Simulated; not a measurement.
## Structures of BiTe₃: which is lowest?

Plane-wave DFT with scalar-relativistic PAW potentials, cutoff 420 eV, Γ-centred meshes chosen by cell and gap, Gaussian smearing with energies taken to zero width. Every cell was relaxed (cell and atoms) in a run of its own, within the symmetry of its start. Functional: PBE.

Relaxed structures (starts from databases or built by putting these elements on another compound's sites):
A. P6_3/mmc, 8 atoms in the computed cell, a = 5.324 Å, c = 11.792 Å; sites (symmetry × multiplicity) Bi -6m2 × 2, Te -6m2 × 2 + 3m. × 4; start: built
B. Pm-3m, 4 atoms in the computed cell, a = 4.898 Å; sites (symmetry × multiplicity) Bi m-3m × 1, Te 4/mm.m × 3; start: built
C. R3m, 4 atoms in the computed cell, a = 4.314 Å, c = 24.890 Å; sites (symmetry × multiplicity) Bi 3m × 3, Te 3m × 3 + 3m × 3 + 3m × 3; start: database

Problem. Rank them by energy. Could pressure change the order?

Solution.
| structure | group | E − E(lowest) (meV/atom) | V (Å³/atom) | gap on mesh (eV) |
| --- | --- | --- | --- | --- |
| C | R3m | 0.0 | 33.43 | 0.00 |
| A | P6_3/mmc | 72 | 36.18 | 0.00 |
| B | Pm-3m | 269 | 29.37 | 0.00 |

C is lowest, 72 meV/atom under A. B is denser by 4.06 Å³/atom, so pressure favours it: ΔE/ΔV, with ΔE in eV and 1 eV/Å³ = 160.2 GPa, gives about 11 GPa for equal enthalpy if both cells were rigid, a rough figure since the two compress differently. Other structures may lie lower than all of these, and vibrations aren't counted.

Spin-orbit coupling is left out, which matters for the bands of heavy elements. For Tl, Pb and Bi spin-orbit coupling shifts energies too.

Run times: 3 timed runs behind this (PBE cell relaxation; inputs of 4 to 8 atoms) took 42 s to 5.7 min of wall time each, on one thread of various Arm Neoverse and Intel Xeon processors. Launch command: `dft run input.yaml --threads 1 --pin off --max-ram 2560MiB --backend cpu --events-out ev --progress --plain --runs-dir out`. The hosts were shared with other jobs. The program was a development build.
